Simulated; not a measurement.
## ScGa3 (AuCu3-type structure)

**What was measured.** A cell as deposited of cubic ScGa3 (space group Pm-3m), temperature not stated, from the Crystallography Open Database (1979), has a = 4.095 Å and 17.17 Å³/atom.

Computed with an electronic-structure code (plane waves, PAW, 420 eV cutoff): PBE, scalar-relativistic, no spin polarisation, Γ-centred 8×8×8 mesh, 0.05 eV Gaussian smearing; PAW files: the program's generated set soft_2.

```
Sc Ga
1.0
     4.12400    0.00000    0.00000
     0.00000    4.12400    0.00000
     0.00000    0.00000    4.12400
Sc Ga
1 3
Cartesian
  0.0000 0.0000 0.0000
  0.0000 2.0620 2.0620
  2.0620 2.0620 0.0000
  2.0620 0.0000 2.0620
```

The start was a prototype's sites filled with these elements; the Crystallography Open Database holds the compound in this structure.

The cell above was scaled in volume, its shape and atoms being fixed by the lattice's symmetry. Energies are counted from the cell above.

Cell and atoms are those of this level's equilibrium.

| V (Å³/atom) | ΔE (meV/atom) | P from the stress (GPa) |
| --- | --- | --- |
| 16.570 | 13.72 | 4.74 |
| 16.833 | 7.04 | 3.33 |
| 17.184 | 1.68 | 1.57 |
| 17.535 | 0.00 | 0.00 |
| 17.885 | 1.61 | -1.44 |
| 18.236 | 6.25 | -2.72 |
| 18.762 | 18.09 | -4.36 |
| 19.288 | 34.84 | -5.71 |

Question: Do the energies and the pressures agree? Compare −ΔE/ΔV between neighbouring points (1 meV/Å³ = 0.1602 GPa) with the mean of their pressures.

Answer: 
```csv
interval (Å³/atom),−ΔE/ΔV (GPa),mean P (GPa)
16.57 to 16.83,4.1,4.0
16.83 to 17.18,2.4,2.5
17.18 to 17.53,0.8,0.8
17.53 to 17.89,-0.7,-0.7
17.89 to 18.24,-2.1,-2.1
18.24 to 18.76,-3.6,-3.5
18.76 to 19.29,-5.1,-5.0
```
They differ by 0.07 GPa at most.

Question: What do the two routes give for V0, B0 and B0′?

Answer: A third-order Birch–Murnaghan fit of the energies: V0 = 17.53 Å³/atom, B0 = 76 GPa, B0′ = 4.6. A polynomial of P in ln V, with B = −dP/d ln V at P = 0: V0 = 17.53 Å³/atom, B0 = 75 GPa, B0′ = 4.2. B0′ isn't converged to its last digit.

B0·V0 = 75.6 GPa × 17.53 Å³ = 8.27 eV/atom sets the scale: near the minimum ΔE ≈ ½ B0 V0 x², with x = V/V0 − 1, and a pressure of 0.8 GPa squeezes the volume by about 1 %. At the ends of the curve: x = −5.5 % predicts 12.4 meV/atom and the run gives 13.7; x = +10.0 % predicts 41.7 meV/atom and the run gives 34.8. Compression costs more and expansion less than the parabola says, since the crystal stiffens as it shrinks; B0′ measures that.

**Comparison.** The computed cell (4.124 Å, 17.53 Å³/atom) differs from the database's by +2.1 % in volume, about +0.7 % in length. PBE usually overestimates volumes by a few per cent. The static lattice also lacks zero-point motion and thermal expansion, roughly 0.9 to 2.3 % in volume at 300 K (room temperature assumed) by Grüneisen's rule, γ·3k_BT/(B0·V0) with γ of 1 to 2.5, so its own overestimate is larger than the figure. The run is a metal.

Time and hardware: 8 of the runs behind this (PBE single point; inputs of 4 atoms) took 2.1 to 18 s of wall time each (median 2.3 s), on 2 threads of Arm Neoverse V1. Launch command: `dft run input.yaml --threads 2 --pin off --max-ram 2662MiB --backend cpu --events-out ev --progress --plain --runs-dir out`. The hosts were shared, and the program was a development build.
